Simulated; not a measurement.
Crystal: NbTe2.

```
Te Nb
1.0
     3.72046    0.00000    0.00000
    -1.86023    3.22202    0.00000
     0.00000    0.00000    7.14827
Te Nb
2 1
Direct
  0.33333 0.66667 0.25437
  0.66667 0.33333 0.74563
  0.00000 0.00000 0.00000
```

Measurements of this composition are mostly on another form, of space group No. 12.

| Property | Result |
| --- | --- |
| Program | unnamed code |
| Task | relaxation of cell and atoms |
| Functional | PBEsol |
| Potentials or basis | built-in PAW |
| Cutoff | 420 eV (not typed: the program's choice for these potentials) |
| k mesh | 8 × 8 × 4 |
| Occupations | fermi-dirac, width 0.05 eV |
| Spin | no spin polarisation |

At the start: volume 28.56 Å³/atom.

**Question.** Where does the relaxation end?

**Answer.** It ends after 7 steps and the volume is 25.59 Å³/atom (-10.4 %); space group P-3m1 (No. 164, to 0.05 Å).

The path:
| step | energy change (eV) | largest force (eV/Å) | volume (Å³) |
| --- | --- | --- | --- |
| 1 | 0.0000 | 0.1310 | 85.69 |
| 2 | -0.0523 | 0.1658 | 75.68 |
| 3 | -0.0836 | 0.0226 | 78.64 |
| 4 | -0.0887 | 0.0471 | 77.46 |
| 5 | -0.0903 | 0.0143 | 76.48 |
| 6 | -0.0904 | 0.0007 | 76.77 |
| 7 | -0.0890 | 0.0003 | 76.77 |

Final structure:
```
CELL_PARAMETERS angstrom
3.62487 0.00000 0.00000
-1.81244 3.13923 0.00000
0.00000 0.00000 6.74642
ATOMIC_POSITIONS crystal
Te 0.33333 0.66667 0.27183
Te 0.66667 0.33333 0.72817
Nb 0.00000 0.00000 0.00000
```

Caveat: the plane-wave basis is chosen anew once the cell has moved, so the energies of steps on either side of that aren't comparable; this functional lacks dispersion, which binds the layers, so the pressure and a relaxed spacing across them are unreliable; the PAW data sets come from PBE, with cores solved anew for the run's functional, which leaves a small shift of forces and pressure.

Time and hardware: the PBEsol cell relaxation behind this (3 atoms in its input) needed 15 s (wall time) on 2 threads of Intel Xeon 6975P-C (Granite Rapids), with a peak memory of 0.46 GiB. The command was `dft run input.yaml --threads 2 --pin off --max-ram 5632MiB --backend cpu --events-out ev --progress --plain --runs-dir out`. The host was shared, and the program was a development build.
